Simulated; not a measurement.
SnAs:

```xyz
2
Lattice="0.0000 2.8405 2.8405 2.8405 0.0000 2.8405 2.8405 2.8405 0.0000" Properties=species:S:1:pos:R:3 pbc="T T T"
Sn    0.0000    0.0000    0.0000
As    2.8405    2.8405    2.8405
```

Base run:

| Quantity | Value |
| --- | --- |
| Program | unnamed code |
| Functional | RPBE |
| Potentials or basis | built-in PAW |
| Cutoff | 420 eV (not typed: the program's choice for these potentials) |
| k mesh | 8 × 8 × 8 |
| Occupations | fermi-dirac, width 0.05 eV |
| Spin | no spin polarisation |

Its results: band gap on the k mesh none (metal or under the smearing width); pressure 6.6 GPa.

Task: After a change of settings the same cell gave: band gap on the k mesh none (metal or under the smearing width); pressure 1.4 GPa. Which change was it?
A. functional from RPBE to LDA
B. functional from RPBE to PBEsol
C. functional from RPBE to revPBE
D. functional from RPBE to PBE

Result: B.

PBEsol binds more tightly than RPBE, so the same cell stands under less pressure.

Caveats: spin-orbit coupling is left out, which moves the levels of the heavy elements; the PAW data sets come from PBE, with cores solved anew for the run's functional, which leaves a small shift of forces and pressure.

Wall time of the runs with 2 atoms in the input: PBE single point, 0.9 s; revPBE band structure, 2.3 s; PBE band structure, 2.4 s; PBEsol band structure, 2.4 s; RPBE band structure, 2.4 s; LDA band structure, 3.1 s. They ran on 2 threads of Arm Neoverse V1. This isn't a like-for-like benchmark. The hosts were shared, so the times are rough. The program was a development build.
